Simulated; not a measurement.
# LaSb: convergence with k mesh

LaSb:

```
CELL_PARAMETERS angstrom
0.00000 3.24500 3.24500
3.24500 0.00000 3.24500
3.24500 3.24500 0.00000
ATOMIC_POSITIONS crystal
La 0.99346 0.99185 0.01629
Sb 0.49396 0.49807 0.50221
```

The cell isn't the ideal one: atoms moved at random, drawn with an rms of 0.05 Å.

| Property | Result |
| --- | --- |
| Program | unnamed code |
| Task | convergence study |
| Functional | PBE |
| Potentials or basis | built-in PAW |
| Cutoff | 420 eV (not typed: the program's choice for these potentials) |
| k mesh | 2 × 2 × 2 |
| Occupations | fermi-dirac, width 0.05 eV |
| Spin | no spin polarisation |

These are the settings of the first run; the series varies k mesh, with any setting tied to it.

Hardware: 2 threads of Arm Neoverse V2 (shared host).

Task: The values tried are 2 × 2 × 2, 3 × 3 × 3, 4 × 4 × 4, 5 × 5 × 5, 6 × 6 × 6, 8 × 8 × 8, 10 × 10 × 10, 12 × 12 × 12, loosest first. From which on does the pressure stay within 0.1 GPa of the tightest run that finished?

Result: From 5 × 5 × 5 on.

```csv
k mesh,"energy less the tightest run, at zero smearing (meV/atom)",pressure (GPa),largest force (eV/Å),SCF cycles,CPU time (s),peak memory (GiB)
2 × 2 × 2,409.01,1.66,0.361,7,1,0.31
3 × 3 × 3,88.61,1.74,0.108,6,1.9,0.33
4 × 4 × 4,19.03,1.66,0.206,7,4,0.37
5 × 5 × 5,8.17,1.59,0.173,6,6.9,0.4
6 × 6 × 6,3.20,1.59,0.191,8,13,0.45
8 × 8 × 8,0.64,1.54,0.205,6,27,0.59
10 × 10 × 10,0.00,1.54,0.207,7,54,0.85
12 × 12 × 12,0.00,1.54,0.205,6,88,1.2
```

Against the tightest run, the energy stays within 1 meV/atom from 8 × 8 × 8 on; the largest force stays within 0.005 eV/Å from 8 × 8 × 8 on. Meshes of other sizes hit other points, so gaps and Fermi surfaces needn't settle smoothly. The tightest run that finished is the yardstick and may itself not be fully converged.

Spin-orbit coupling is left out, which matters for the levels of La, Sb.
